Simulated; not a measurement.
## GaNi under changes of volume

One of the cells (12.019 Å³/atom); the others are scaled copies at fixed shape and fractional positions:

```xyz
2
Lattice="2.8860 0.0000 0.0000 0.0000 2.8860 0.0000 0.0000 0.0000 2.8860" Properties=species:S:1:pos:R:3 pbc="T T T"
Ga    0.0000    0.0000    0.0000
Ni    1.4430    1.4430    1.4430
```

- Program: an electronic-structure code
- Functional: PBE
- Potentials or basis: all-electron LAPW, scalar-relativistic
- Cutoff: 331 eV (chosen from the basis error)
- Basis error allowed: 0.0005 eV/atom
- k mesh: 9 × 9 × 9
- Occupations: fermi-dirac, width 0.05 eV
- Spin: collinear spin, ferromagnetic start
- Starting moments: [0.0, 1.0] μB

```tsv
volume (Å³/atom)	energy over the lowest point (meV/atom)	pressure (GPa)
11.298	59.04	18.5
11.538	35.06	13.7
11.778	17.85	9.4
12.019	?	?
12.259	0.93	2.2
12.499	0.00	-0.8
12.740	3.37	-3.5
```

Problem. What does the run at 12.019 Å³/atom give?

Solution. Energy over the lowest point 6.69 meV/atom; pressure 5.6 GPa.

Worked out: A Birch-Murnaghan fit of order 3 (a polynomial in V^(-2/3)) to the other rows has its minimum at 12.43 Å³/atom with B0 = V·E''(V) = 153 GPa and B' = 4.9. It gives 6.67 meV/atom at 12.019 Å³/atom, against the run's 6.69, and -dE/dV = 5.6 GPa, against 5.6.

Energies are extrapolated to zero smearing.

Caveats: the starting moments weren't kept.

Timing: 7 timed runs behind this (PBE single point; inputs of 2 atoms) took 30 to 34 s of wall time each (median 32 s), on 2 threads of Intel Xeon at 2.5 GHz (Skylake/Cascade Lake). Launch command: `dft run input.yaml --threads 2 --pin off --max-ram 6144MiB --backend cpu --events-out ev --progress --plain --runs-dir out`. The hosts were shared with other jobs. The program was a development build.
